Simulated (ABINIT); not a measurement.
SmS:

```
CELL_PARAMETERS angstrom
0.00000 2.94000 2.94000
2.94000 0.00000 2.94000
2.94000 2.94000 0.00000
ATOMIC_POSITIONS crystal
Sm 0.50000 0.50000 0.50000
S 0.00000 0.00000 0.00000
```

- Program: ABINIT 10.8.3 (patched build)
- Task: relaxation of cell and atoms
- Functional: LDA
- Potentials or basis: JTH PAW LDA v2.0
- Cutoff: 544 eV
- k mesh: 6 × 6 × 6
- Occupations: fermi-dirac, width 0.05 eV
- Spin: collinear spin, ferromagnetic start
- Starting moments: [5.0, 0.0] μB

At the start: pressure -7.5 GPa; volume 25.41 Å³/atom.

Problem. Where does the relaxation end?

Solution. Over 6 steps the energy falls by 86.4 meV/atom and the volume is 22.16 Å³/atom (-12.8 %); space group Fm-3m (No. 225, to 0.05 Å); moment 5.77 μB per cell.

Step by step:
```
step  energy change (eV)  largest force (eV/Å)  pressure (GPa)  volume (Å³)
   1              0.0000                0.0000           -7.55        50.82
   2             -0.0514                0.0000           -6.58        49.66
   3             -0.1672                0.0000            1.80        43.31
   4             -0.1726                0.0000           -0.30        44.49
   5             -0.1727                0.0000           -0.01        44.32
   6             -0.1727                0.0000            0.00        44.31
```

Final structure:
```
CELL_PARAMETERS angstrom
0.00000 2.80865 2.80865
2.80865 0.00000 2.80865
2.80865 2.80865 0.00000
ATOMIC_POSITIONS crystal
Sm 0.50000 0.50000 0.50000
S 0.00000 0.00000 0.00000
```

Caveat: the magnetic or orbital state may not be the lowest; the volume moved by -13 % from the deposited cell, more than functionals usually miss; without U or exact exchange the f levels are misplaced, which can close gaps and shift moments and volumes.

Timing: a run of the LDA cell relaxation behind this (2 atoms in its input) needed 99 s on 4 MPI ranks of Intel Xeon 6975P-C (Granite Rapids). The command was `mpirun --bind-to none -np 4 abinit run.abi > log 2>&1`. The host was shared with other jobs, which can slow a run.
